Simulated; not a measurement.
Runs of the program on La. Symmetry: P6_3/mmc, No. 194, hexagonal system. Conventional cell: a = 3.750 Å, b = 3.750 Å, c = 6.070 Å, α = 90.00°, β = 90.00°, γ = 120.00°. La (site symmetry -6m2) is surrounded by 12 La at 3.73 to 3.75 Å. This isn't the form of La at room conditions, which is double hcp.

```tsv
task	level	U	cutoff (eV)	smearing	gap on the mesh (eV)	pressure (GPa)
density of states	PBEsol+U	La f U = 6 eV	120	fermi-dirac 0.05 eV	none	0.3
band structure	revPBE	-	121	fermi-dirac 0.05 eV	-	1.7
band structure	RPBE	-	122	fermi-dirac 0.05 eV	-	(a)
density of states	PBEsol+U	La f U = 5 eV	120	fermi-dirac 0.05 eV	none	0.1
band structure	BLYP	-	120	fermi-dirac 0.05 eV	-	2.7
density of states	PBEsol+U	La f U = 4 eV	120	fermi-dirac 0.05 eV	none	-0.1
band structure	LDA	-	120	fermi-dirac 0.05 eV	-	-2.8
single point	PBE	-	121	gaussian 0.05 eV	none	0.7
density of states	PBEsol+U	La f U = 2 eV	120	fermi-dirac 0.05 eV	none	(b)
single point	LDA	-	120	gaussian 0.05 eV	none	-2.8
band structure	PBE	-	121	fermi-dirac 0.05 eV	-	0.7
band structure	r2SCAN	-	121	fermi-dirac 0.05 eV	-	0.9
```

Alike in all rows: potentials or basis all-electron LAPW, scalar-relativistic; no spin polarisation; cell as given; k mesh 8 × 8 × 5; basis error allowed 0.001 eV/atom.

Estimate the missing entries.

(a) 2.0; (b) -0.7.

Caveats: U is the effective U less J, on atomic orbitals that reach past the spheres (some runs); U without spin polarisation on a metal has little footing (some runs); the U is typed as a test and isn't derived for this compound (some runs).

A k mesh can miss the band edges, and the runs leave out spin-orbit coupling on La.

A gap of «none» marks a metal or a gap under the smearing width.

Not every run made on this cell is shown here.

Cost: 12 timed runs behind this (inputs of 2 atoms) took 2.2 to 6.8 s of wall time each (median 4.1 s), on 2 threads of AMD EPYC 9R45 (Zen 5) or Arm Neoverse V2. For example: LDA band structure, 2.2 s; BLYP band structure, 2.3 s; RPBE band structure, 2.4 s; PBE band structure, 2.4 s; PBE single point, 4.3 s; r2SCAN band structure, 6.8 s. Each time covers all that its run computed. The hosts were shared, so the times are rough. The program was a development build.
